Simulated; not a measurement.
# AgCl: stiffness from a series of strains

```yaml
crystal:
  lattice:
    - [3.43397, 0.00000, 0.00000]
    - [0.00000, 3.43397, 0.00000]
    - [0.00000, 0.00000, 3.43397]
  atoms:
    - { symbol: Ag, position: [0.00000, 0.00000, 0.00000] }
    - { symbol: Cl, position: [0.50000, 0.50000, 0.50000] }
```

Atoms are numbered in the order listed.

The cell is the one relaxed in the Materials Project (mp-726265), not relaxed further here; entries there can be hypothetical.

All numbers below come from DFT, PBE, all-electron LAPW, scalar-relativistic.

Sampling and basis: a Γ-centred 9×9×9 k mesh, Fermi–Dirac smearing of 0.01 eV, basis error target 1 meV/atom, no spin polarisation.

The strain is applied along the Cartesian axes of the cell as listed (γ is the engineering shear, twice εxy = εyz = εzx). Fractional coordinates are held (clamped ions).

σ is the change of stress from the unstrained cell, whose pressure is -0.12 GPa (positive in compression); in σ tension is positive, so slopes are stress–strain coefficients at that pressure.

Only quantities that a quadratic follows smoothly over the whole series are listed; rougher ones are left out.

| γ | σxy (GPa) |
| --- | --- |
| -0.0300 | 0.35 |
| -0.0200 | 0.24 |
| -0.0100 | 0.12 |
| 0.0000 | 0.00 |
| 0.0100 | -0.12 |
| 0.0300 | -0.35 |

Task: Fit the series and read off the stiffness at zero strain.

Result: Least-squares fits y = p0 + p1 x + p2 x² to the rows give σxy (GPa): p1 = -11.7, p2 = -3.5e-14. So C44 (clamped ions) = -12 GPa.

Task: One run, at γ = 0.0200, is withheld. Predict its row.

Result: The fits give -0.23; the run gave -0.24.

Time and hardware: 7 timed runs behind this (inputs of 2 atoms) took 7.6 to 10 s of wall time each (median 8.1 s), on one thread of Intel Xeon 6975P-C (Granite Rapids) or Intel Xeon Platinum 8375C (Ice Lake). Launch command: `dft run input.yaml --threads 1 --pin off --max-ram 3072MiB --backend cpu --events-out ev --progress --plain --runs-dir out`. The hosts were shared, so the times are rough. The program was a development build.
